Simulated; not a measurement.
# NbW: the effect of target pressure

Crystal: NbW.

```
W Nb
1.0
     1.61743   -2.27363    0.00000
     1.61743    2.27363    0.00000
     0.00000    0.00000    4.59849
W Nb
1 1
Direct
  0.50000 0.50000 0.50000
  0.00000 0.00000 0.00000
```

The cell comes from a database or a generator and needn't be the stable form of this composition.

Alike in all runs:

| Quantity | Value |
| --- | --- |
| Program | unnamed code |
| Task | relaxation of cell and atoms |
| Functional | PBEsol |
| Potentials or basis | built-in PAW |
| Cutoff | 420 eV (not typed: the program's choice for these potentials) |
| k mesh | 10 × 10 × 6 |
| Occupations | fermi-dirac, width 0.05 eV |
| Spin | no spin polarisation |

Each run relaxes the cell or the atoms first.

| target pressure | relaxed volume (Å³/atom) |
| --- | --- |
| 0 GPa | 16.43 |
| 2 GPa | 16.30 |
| 5 GPa | 16.12 |
| 10 GPa | 15.83 |
| 20 GPa | 15.33 |
| 30 GPa | ? |

Task: What does the run with target pressure 30 GPa give?

Result: Relaxed volume 14.89 Å³/atom.

Worked out: In Murnaghan's law V^(-B') rises as a straight line in P. The other rows fit best with B' = 3.9, V0 = 16.43 Å³/atom and B0 = 251 GPa, which gives 14.90 Å³/atom at 30 GPa, against the run's 14.89.

Caveats: the plane-wave basis is chosen anew once the cell has moved, so the energies of steps on either side of that aren't comparable; the PAW data sets come from PBE, with cores solved anew for the run's functional, which leaves a small shift of forces and pressure.

Timing: 6 timed runs behind this (PBEsol cell relaxation; inputs of 2 atoms) needed 15 to 18 s of wall time each (median 16 s), on 2 threads of Arm Neoverse V2. Launch command: `dft run input.yaml --threads 2 --pin off --max-ram 5632MiB --backend cpu --events-out ev --progress --plain --runs-dir out`. The hosts were shared, so the times are rough. The program was a development build.
